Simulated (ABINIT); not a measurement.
A run of ABINIT 10.8.3 (patched build) is set up as follows.

The input run.abi:

```
pp_dirpath "./"
pseudos "Cr.upf, N.upf"

acell 2.8257921846 2.8257921846 2.8257921878 Angstrom
rprim
     0.4999989623     0.2886745368     0.8164974277
    -0.4999989623     0.2886745368     0.8164974277
     0.0000000000    -0.5773490730     0.8164974268
ntypat 2
znucl 24 7
natom 2
typat 1 2
xred
     0.0000000000     0.0000000000     0.0000000000
     0.5000000000     0.5000000000     0.5000000000
chkprim 0
chksymtnons 0
tolsym 1.0e-6

ecut 1278.935154 eV

kptopt 1
ngkpt 8 8 8
nshiftk 1
shiftk 0.0 0.0 0.0

ixc 7

nband 15
occopt 3
tsmear 0.05 eV

nsppol 2
spinat
     0.0000000000     0.0000000000     3.0000000000
     0.0000000000     0.0000000000     0.0000000000

nstep 100
tolvrs 1.0e-10

iomode 3
prtwf 0
prteig 0
prtebands 0
enunit 1
prtden 1
prtvha 1
prtvclmb 1
prtpot 1
```

Potentials or basis: PseudoDojo NC SR LDA v0.4.1 standard.

Launch:

```bash
$ mpirun --bind-to none -np 4 abinit run.abi > log 2>&1
```

**Question.** What does it give for the net moment?

**Answer.** 1.35 μB per cell.

**Question.** Estimate the pressure.

**Answer.** -0.1 GPa.

**Question.** Estimate the site moments.

**Answer.** Cr +1.30; N -0.03 μB.

Caveat: a cell with one magnetic atom can't hold antiferromagnetic order, which such compounds often take.

Run time: the LDA single point behind this (2 atoms in its input) took 50 s of wall time on 4 MPI ranks of Intel Xeon Platinum 8259CL (Skylake/Cascade Lake). The host was shared with other jobs.
